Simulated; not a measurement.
# InP (F-43m): further runs

One crystal, InP, is run at these levels: PBEsol, r2SCAN+rVV10, RPBE; tasks: single point.

Everything below comes from runs of the program. Logs are shortened: lines on timing, memory, paths and dates and some standing lists are left out, and cuts for length are marked.

**The experiment to reproduce.**

A printed reference work, data compilation reports, for a bulk crystal of InP at 1.6 K: band gap 1.4236 eV (direct).

How close the calculation comes is told below.

## (1) The crystal as given

Symmetry: F-43m, No. 216, cubic system. The conventional cell has a = 5.861 Å, b = 5.861 Å, c = 5.861 Å, α = 90.00°, β = 90.00°, γ = 90.00°. In (site symmetry -43m) has 4 P at 2.54 Å as nearest neighbours. P (site symmetry -43m) is surrounded by 4 In at 2.54 Å.

## (2) Single point, PBEsol

input.yaml reads:

```yaml
crystal:
  lattice:
    - [0.0, 2.9305, 2.9305]
    - [2.9305, 0.0, 2.9305]
    - [2.9305, 2.9305, 0.0]
  atoms:
    - { symbol: In, position: [0.0, 0.0, 0.0] }
    - { symbol: P, position: [0.75, 0.75, 0.75] }
hamiltonian:
  xc: pbesol
  pseudopotentials: { kind: paw }
kpoints:
  mp_grid: { grid: [8, 8, 8] }
scf:
  occupations: { method: gaussian, width: 0.02 }
output:
  forces: true
  stress: true
  eigenvalues: true
```

Potentials or basis: built-in PAW.

On the command line:

```bash
dft run input.yaml --threads 2 --pin off --max-ram 5632MiB --backend cpu --events-out ev --progress --plain --runs-dir out
```

The program printed:

```text
Warning: RAYON_NUM_THREADS=2 ignored (pool sized by the plan → 2); use --threads N
Engine: dft, x86_64-unknown-linux-gnu
Pseudopotentials: kind: paw
Pseudopotential: In, paw, valence charge 13, recommended cutoff 420 eV (normal), In.paw
Pseudopotential: P, paw, valence charge 5, recommended cutoff 420 eV (normal), P.paw
Functional definition: PBEsol
  exchange = pbesol_x
  correlation = pbesol_c
Crystal: 2 atoms, lattice volume = 50.333 Å³
Basis set: ecut = 420 eV, 941 PW (Γ), exchange–correlation on 60×60×60 points (8 copies of the dense FFT grid, shifted against one another)
Bands: 13, of which v1, the nominal top of the filled ones, is band 9 counted from 1 (8 counted from 0)
Symmetry: 24 space group operations
Space group: F-43m (ITA 216), of the structure as read, at distance tolerance 3.7e-5 Å
k-points: 29 of 512 (time reversal used)
Non-local potential: In, projectors of the file, l = 0: 2, l = 1: 2, l = 2: 2, l = 3: 2
Non-local potential: P, projectors of the file, l = 0: 2, l = 1: 2, l = 2: 2
PAW form: soft (Blöchl's): semilocal exchange-correlation on the pseudo side does not see the compensation charge
PAW frozen core: In, regenerated for the run's functional, and the local potential with it (the file was generated under x = pbe(κ = 0.804, μ = 0.2195149727645171), c = pbe(β = 0.06672455060314922))
PAW frozen core: P, regenerated for the run's functional, and the local potential with it (the file was generated under x = pbe(κ = 0.804, μ = 0.2195149727645171), c = pbe(β = 0.06672455060314922))
PAW one-centre angular grid: In, 590 points (default); XC on 64 Gauss nodes
PAW one-centre angular grid: P, 110 points (default); XC on 64 Gauss nodes
Initial density: superposition of atomic densities (neutral atoms: chi_scale 0, normalization atom), corrected by the library's trained network
Initial wavefunctions: pseudopotential atomic-orbital guess
Functional: x = pbesol(κ = 0.804, μ = 0.12345679012345678), c = pbesol(β = 0.046)
SCF iter   1: F=—  HF=-6265.873967 eV  |F-HF|=—  |Δ(HF+E_count)|=         —  Δρ=5.37e-3  dr2=2.60e-2  ethr=1.77e-3  ⟨swp⟩=6.6  Hψ=2615  notcnv=0
preconditioner: auto → none  [insulator: Δε(μ)=0.573 eV  Ē_g=14.631 eV  σ=0.020 eV  W_gap=1.00  n_scr=14 (ndim 8)  ℏωp=22.2 eV  f_vac=0.021  D(μ)=0.00/eV (n_scr^D=0)  ε∞_Penn≈3.3]
SCF iter   2: F=—  HF=-6265.864616 eV  |F-HF|=—  |Δ(HF+E_count)|=   9.35e-3  Δρ=1.84e-3  dr2=1.57e-3  ethr=1.44e-4  ⟨swp⟩=3.1  Hψ=875  notcnv=0
SCF iter   3: F=—  HF=-6265.864208 eV  |F-HF|=—  |Δ(HF+E_count)|=   4.08e-4  Δρ=5.08e-4  dr2=1.55e-4  ethr=8.71e-6  ⟨swp⟩=2.0  Hψ=755  notcnv=0
SCF iter   4: F=—  HF=-6265.864224 eV  |F-HF|=—  |Δ(HF+E_count)|=   1.60e-5  Δρ=2.39e-4  dr2=2.89e-5  ethr=8.63e-7  ⟨swp⟩=2.0  Hψ=443  notcnv=0
SCF iter   5: F=—  HF=-6265.864231 eV  |F-HF|=—  |Δ(HF+E_count)|=   6.85e-6  Δρ=4.45e-5  dr2=1.45e-6  ethr=1.61e-7  ⟨swp⟩=2.1  Hψ=451  notcnv=0
SCF iter   6: F=-6265.864231 eV  HF=-6265.864231 eV  |F-HF|=3.47e-9  |Δ(HF+E_count)|=   2.08e-7  Δρ=4.09e-6  dr2=6.84e-9  ethr=5.56e-10  ⟨swp⟩=5.3  Hψ=2046  notcnv=0
SCF 1 converged in 6 iterations: F = -6265.864231 eV  dr2 = 6.84e-9
SCF converged after 6 iterations
Free energy (F): -6265.864231 eV
Harris-Foulkes:  -6265.864231 eV  (|F-HF|=3.47e-9)
Internal energy: -6265.864231 eV  (E = F + TS)
E sigma→0 (E₀):  -6265.864231 eV
Fermi energy:    7.202629 eV
--- Per-component energies (eV) ---
  E_band       = -53.904641
  E_kinetic    = 313.654232
  E_local      = -1399.031483  (includes V_loc(G=0)·N_el)
  E_nonlocal   = 402.801314
  E_hartree    = 550.358805
  E_xc         = -274.173048
  E_vxc        = -160.246830  (∫ρ·V_xc dr)
  E_paw        = -4639.047793  (= ΣΔE_a)
  E_vpaw       = -311.799067  (= ΣTr[D̂ρ^β])
  E_aug_tail   = 0.000029  (compensation charges beyond the density's cutoff)
  E_ewald      = -1220.708286
  E_core_change = 0.281999  (= ΣΔE_core)
  E_smearing   = -0.000000  (= −TS)
  E_closure    = -0.000000  (closes the sum)
  Σ components = -6265.864231   (vs F -6265.864231, Δ=0.00e0)
--- Forces (eV/Å), atoms counted from 1 ---
  atom   1  In    -0.00000000     0.00000000     0.00000000
  atom   2  P      0.00000000    -0.00000000     0.00000000
  max |Σ_I F_I| component: 9.25e-17 eV/Å
--- Stress (GPa, compression-positive) ---
        0.598861       0.000000       0.000000
       -0.000000       0.598861       0.000000
       -0.000000       0.000000       0.598861
  P = ⅓ Tr σ = 0.5989 GPa (5.989 kbar)
--- Band table (eV; the first three rows and the last of 29) ---
  k-point 0: bands = ["-7.2663", "-7.2663", "-7.2663", "-7.1109", "-7.1109", "-4.6514", "6.8941", "6.8941", "6.8941", "7.5104", "10.9051", "10.9052", "10.9052"]
  k-point 1: bands = ["-7.2857", "-7.2587", "-7.2587", "-7.1108", "-7.1108", "-4.4714", "5.3209", "6.7044", "6.7044", "8.4743", "11.0488", "11.1856", "11.1856"]
  k-point 2: bands = ["-7.3299", "-7.2426", "-7.2426", "-7.1083", "-7.1083", "-3.9679", "3.4092", "6.3279", "6.3279", "8.5994", "11.6106", "11.6106", "12.1179"]
  k-point 28: bands = ["-7.4202", "-7.2057", "-7.1687", "-7.1324", "-7.0958", "-2.1573", "1.2345", "3.8937", "3.9297", "11.0881", "11.2330", "12.3650", "12.9666"]
```

Run time: 1.1 s. Hardware: 2 threads of Intel Xeon at 2.70GHz, shared host; peak memory 0.34 GiB.

Results:

| Property | Result |
| --- | --- |
| Free energy | -6265.8642 eV |
| Pressure | 0.6 GPa |
| Band gap on the k mesh | 0.62 eV, direct |

Levels at points of the mesh, in eV from the valence-band top:
```
             k point  band 5  band 6  band 7  band 8  band 9  band 10  band 11  band 12  band 13
  (0.00, 0.00, 0.00)  -14.01  -11.55    0.00    0.00    0.00     0.62     4.01     4.01     4.01
 (0.00, 0.00, -0.50)  -13.99   -9.80   -5.80   -0.98   -0.98     1.40     4.73     4.73     6.95
(0.00, -0.50, -0.50)  -13.97   -9.13   -5.81   -2.35   -2.35     1.63     2.17     9.09     9.52
```

Caveat: spin-orbit coupling is left out, which moves the levels of the heavy elements; the PAW data sets come from PBE, with cores solved anew for the run's functional, which leaves a small shift of forces and pressure.

## (3) Single point, r2SCAN+rVV10, spin-orbit coupling, no magnetisation

Changes to input.yaml since step 2:

```diff
@@ -9,8 +9,12 @@
 hamiltonian:
-  xc: pbesol
-  pseudopotentials: { kind: paw }
+  xc: r2scan
+  pseudopotentials: { kind: paw_fr }
+  dispersion: rvv10
+magnetization:
+  noncollinear: true
+  spin_orbit: true
 kpoints:
-  mp_grid: { grid: [8, 8, 8] }
+  mp_grid: { grid: [6, 6, 6] }
 scf:
-  occupations: { method: gaussian, width: 0.02 }
+  occupations: { method: gaussian, width: 0.05 }
 output:
```

Potentials or basis: built-in PAW.

On the command line:

```bash
dft run input.yaml --threads 2 --pin off --max-ram 5632MiB --backend cpu --events-out ev --progress --plain --runs-dir out
```

Wall time 15 s (2 threads of Intel Xeon at 2.70GHz, shared host); peak memory 0.71 GiB.

Results (log left out):

- Free energy: -6359.4461 eV
- Pressure: 0.9 GPa
- Band gap on the k mesh: 1.11 eV, direct

Levels at points of the mesh, in eV from the valence-band top:
```tsv
k point	band 16	band 17	band 18	band 19	band 20	band 21
(0.00, 0.00, 0.00)	0.00	0.00	0.00	1.11	1.11	4.07
(0.00, 0.00, -0.50)	-1.10	-0.99	-0.99	1.80	1.80	5.00
(0.00, -0.50, -0.50)	-2.50	-2.41	-2.41	1.91	1.91	2.47
```

Caveat: the PAW data sets come from PBE, with cores solved anew for the run's functional, which leaves a small shift of forces and pressure.

## (4) Single point, RPBE

input.yaml reads:

```yaml
crystal:
  lattice:
    - [0.0, 2.9305, 2.9305]
    - [2.9305, 0.0, 2.9305]
    - [2.9305, 2.9305, 0.0]
  atoms:
    - { symbol: In, position: [0.0, 0.0, 0.0] }
    - { symbol: P, position: [0.75, 0.75, 0.75] }
hamiltonian:
  xc: rpbe
  pseudopotentials: { kind: paw }
kpoints:
  mp_grid: { grid: [8, 8, 8] }
scf:
  occupations: { method: gaussian, width: 0.05 }
output:
  forces: true
  stress: true
  eigenvalues: true
  write_density: true
  write_potential: true
  elf: true
  volumetric_format: npy
```

Potentials or basis: built-in PAW.

On the command line:

```bash
dft run input.yaml --threads 2 --pin off --max-ram 5632MiB --backend cpu --events-out ev --progress --plain --runs-dir out
```

The program printed:

```text
Warning: RAYON_NUM_THREADS=2 ignored (pool sized by the plan → 2); use --threads N
[... 4 set-up lines as earlier in the session ...]
Functional definition: RPBE
  parameter kappa = 0.804
  parameter beta = 0.06672455060314922
  exchange = rpbe_x(kappa = kappa, mu = beta*pi^2/3)
  correlation = pbe_c(beta = beta)
Crystal: 2 atoms, lattice volume = 50.333 Å³
Basis set: ecut = 420 eV, 941 PW (Γ), exchange–correlation on 60×60×60 points (8 copies of the dense FFT grid, shifted against one another)
Bands: 13, of which v1, the nominal top of the filled ones, is band 9 counted from 1 (8 counted from 0)
[... 2 set-up lines as earlier in the session ...]
k-points: 29 of 512 (time reversal used)
[... 9 set-up lines as earlier in the session ...]
Functional: x = rpbe, c = pbe(β = 0.06672455060314922)
SCF iter   1: F=—  HF=-6365.656623 eV  |F-HF|=—  |Δ(HF+E_count)|=         —  Δρ=3.33e-3  dr2=4.26e-3  ethr=1.77e-3  ⟨swp⟩=6.3  Hψ=2542  notcnv=0
preconditioner: auto → none  [insulator: Δε(μ)=0.843 eV  Ē_g=14.850 eV  σ=0.050 eV  W_gap=1.00  n_scr=14 (ndim 8)  ℏωp=22.2 eV  f_vac=0.021  D(μ)=0.00/eV (n_scr^D=0)  ε∞_Penn≈3.2]
SCF iter   2: F=—  HF=-6365.654478 eV  |F-HF|=—  |Δ(HF+E_count)|=   2.14e-3  Δρ=1.09e-3  dr2=7.70e-4  ethr=2.37e-5  ⟨swp⟩=2.0  Hψ=970  notcnv=0
SCF iter   3: F=—  HF=-6365.654244 eV  |F-HF|=—  |Δ(HF+E_count)|=   2.34e-4  Δρ=4.48e-4  dr2=7.16e-5  ethr=4.28e-6  ⟨swp⟩=2.2  Hψ=623  notcnv=0
SCF iter   4: F=—  HF=-6365.654277 eV  |F-HF|=—  |Δ(HF+E_count)|=   3.34e-5  Δρ=1.73e-4  dr2=1.16e-5  ethr=3.98e-7  ⟨swp⟩=2.0  Hψ=642  notcnv=0
SCF iter   5: F=—  HF=-6365.654275 eV  |F-HF|=—  |Δ(HF+E_count)|=   2.70e-6  Δρ=6.71e-5  dr2=1.76e-6  ethr=6.42e-8  ⟨swp⟩=3.0  Hψ=652  notcnv=0
SCF iter   6: F=-6365.654275 eV  HF=-6365.654275 eV  |F-HF|=6.33e-8  |Δ(HF+E_count)|=   4.33e-8  Δρ=5.56e-6  dr2=1.93e-8  ethr=5.56e-10  ⟨swp⟩=10.6  Hψ=3468  notcnv=0
SCF 1 converged in 6 iterations: F = -6365.654275 eV  dr2 = 1.93e-8
SCF converged after 6 iterations
Free energy (F): -6365.654275 eV
Harris-Foulkes:  -6365.654275 eV  (|F-HF|=6.33e-8)
Internal energy: -6365.654275 eV  (E = F + TS)
E sigma→0 (E₀):  -6365.654275 eV
Fermi energy:    7.524238 eV
--- Per-component energies (eV) ---
  E_band       = -50.242115
  E_kinetic    = 313.740677
  E_local      = -1397.938742  (includes V_loc(G=0)·N_el)
  E_nonlocal   = 400.669375
  E_hartree    = 552.480702
  E_xc         = -277.235515
  E_vxc        = -159.492832  (∫ρ·V_xc dr)
  E_paw        = -4736.699321  (= ΣΔE_a)
  E_vpaw       = -312.180870  (= ΣTr[D̂ρ^β])
  E_aug_tail   = 0.000030  (compensation charges beyond the density's cutoff)
  E_ewald      = -1220.708286
  E_core_change = 0.036806  (= ΣΔE_core)
  E_smearing   = -0.000000  (= −TS)
  E_closure    = -0.000000  (closes the sum)
  Σ components = -6365.654275   (vs F -6365.654275, Δ=0.00e0)
--- Forces (eV/Å), atoms counted from 1 ---
  atom   1  In    -0.00000000     0.00000000     0.00000000
  atom   2  P      0.00000000    -0.00000000     0.00000000
  max |Σ_I F_I| component: 9.25e-17 eV/Å
--- Stress (GPa, compression-positive) ---
        5.165943       0.000000       0.000000
        0.000000       5.165943       0.000000
       -0.000000       0.000000       5.165943
  P = ⅓ Tr σ = 5.1659 GPa (51.659 kbar)
--- Band table (eV; the first three rows and the last of 29) ---
  k-point 0: bands = ["-7.1085", "-7.1085", "-7.1085", "-6.9574", "-6.9574", "-4.3883", "7.0969", "7.0969", "7.0969", "7.9484", "11.2403", "11.2403", "11.2403"]
  k-point 1: bands = ["-7.1271", "-7.1010", "-7.1010", "-6.9573", "-6.9573", "-4.2106", "5.5996", "6.9130", "6.9130", "8.8541", "11.4167", "11.5155", "11.5155"]
  k-point 2: bands = ["-7.1698", "-7.0853", "-7.0853", "-6.9547", "-6.9547", "-3.7145", "3.7021", "6.5449", "6.5449", "8.9981", "11.9378", "11.9378", "12.5260"]
  k-point 28: bands = ["-7.2591", "-7.0482", "-7.0130", "-6.9773", "-6.9423", "-1.9485", "1.5461", "4.1797", "4.2254", "11.4816", "11.5211", "12.7576", "13.4182"]
```

rho_z.tsv:

```text
# z_ang	rho[e/angstrom^3]
# format = dft-planar-average/11
# lattice	0.000000000	2.930500000	2.930500000
# lattice	2.930500000	0.000000000	2.930500000
# lattice	2.930500000	2.930500000	0.000000000
# sites	2
# site	49	0.000000000	0.000000000	0.000000000
# site	15	4.395750000	4.395750000	4.395750000
0.000000	8.959388e-1
0.138145	8.365970e-1
0.276290	7.224342e-1
0.414435	5.790898e-1
0.552580	4.342300e-1
0.690725	3.090607e-1
[... 22 lines left out ...]
3.868063	8.198134e-1
4.006208	8.880435e-1
```

Run time: 1.5 s. Hardware: 2 threads of Intel Xeon at 2.70GHz, shared host; peak memory 0.35 GiB.

What came out:

* Free energy: -6365.6543 eV
* Pressure: 5.2 GPa
* Band gap on the k mesh: 0.85 eV, direct

Caveat: spin-orbit coupling is left out, which moves the levels of the heavy elements; the PAW data sets come from PBE, with cores solved anew for the run's functional, which leaves a small shift of forces and pressure.

## (5) Summary

| level | spin | k mesh | cutoff (eV) | smearing | gap on the mesh (eV) | pressure (GPa) |
| --- | --- | --- | --- | --- | --- | --- |
| PBEsol | off | 8 × 8 × 8 | 420 | gaussian 0.02 eV | 0.62 | 0.6 |
| r2SCAN+rVV10 | SOC, no magnetisation | 6 × 6 × 6 | 500 | gaussian 0.05 eV | 1.11 | 0.9 |
| RPBE | off | 8 × 8 × 8 | 420 | gaussian 0.05 eV | 0.85 | 5.2 |

Alike in all rows: task single point; potentials or basis built-in PAW; cell as given.

The pressure there spans 0.6 GPa (PBEsol) to 5.2 GPa (RPBE); a positive pressure means that this level wants a larger cell, a negative one a smaller.

Caveats: the PAW data sets come from PBE, with cores solved anew for the run's functional, which leaves a small shift of forces and pressure; spin-orbit coupling is left out, which moves the levels of the heavy elements (some runs).

Total energies depend on the potentials used, so only differences within one code and one set of settings carry meaning.

## (6) How close it comes

Step 2. Against the measured gap of InP, 1.4236 eV (direct; 1.6 K; a printed reference work, data compilation), the calculated 0.62 eV is off by -0.81 eV. Spin-orbit coupling on In is left out. The value is that of PBEsol, without temperature or zero-point motion. Semilocal functionals fall short of measured gaps as a rule.

Step 3. Against the measured gap of InP, 1.4236 eV (direct; 1.6 K; a printed reference work, data compilation), the calculated 1.11 eV is off by -0.32 eV. The value is that of r2SCAN+rVV10, without temperature or zero-point motion.

Step 4. A measured gap of InP is 1.4236 eV (direct; 1.6 K; a printed reference work, data compilation); the calculated 0.85 eV misses it by -0.57 eV. Spin-orbit coupling on In is left out. The value is that of RPBE, without temperature or zero-point motion. Semilocal functionals fall short of measured gaps as a rule.
